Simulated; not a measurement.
## MoS2: the effect of functional

MoS2:

```
CELL_PARAMETERS angstrom
1.55313 0.89670 5.99017
-1.55313 0.89670 5.99017
0.00000 -1.79340 5.99017
ATOMIC_POSITIONS crystal
Mo 0.00000 0.00000 0.00000
S 0.25000 0.25000 0.25000
S 0.75000 0.75000 0.75000
```

Measurements of this composition are mostly on another form, of space group No. 194.

The cell isn't the ideal one: volume scaled by 0.94.

Alike in all runs:

| Property | Result |
| --- | --- |
| Program | unnamed code |
| Task | single point |
| Potentials or basis | all-electron LAPW, scalar-relativistic |
| Cutoff | 257 eV (chosen from the basis error) |
| Basis error allowed | 0.002 eV/atom |
| k mesh | 10 × 10 × 10 |
| Occupations | fermi-dirac, width 0.05 eV |
| Spin | no spin polarisation |

| functional | pressure (GPa) | largest force (eV/Å) |
| --- | --- | --- |
| LDA | 11.0 | 1.77 |
| PBEsol | ? | ? |
| r2SCAN | 18.9 | 2.02 |

Q: What does the run with functional PBEsol give?

A: Pressure 14.0 GPa; largest force 1.97 eV/Å.

Caveats: the cell's inner coordinates are idealised or old, which leaves forces on the atoms.

Runs at the PBE level aren't shown here.

Wall time of the runs with 3 atoms in the input: PBEsol single point, 26 s; LDA single point, 28 s; r2SCAN single point, 30 s. They ran on 2 threads of Arm Neoverse V1. The times give a sense of scale, and aren't a controlled comparison. The hosts were shared, and the program was a development build.
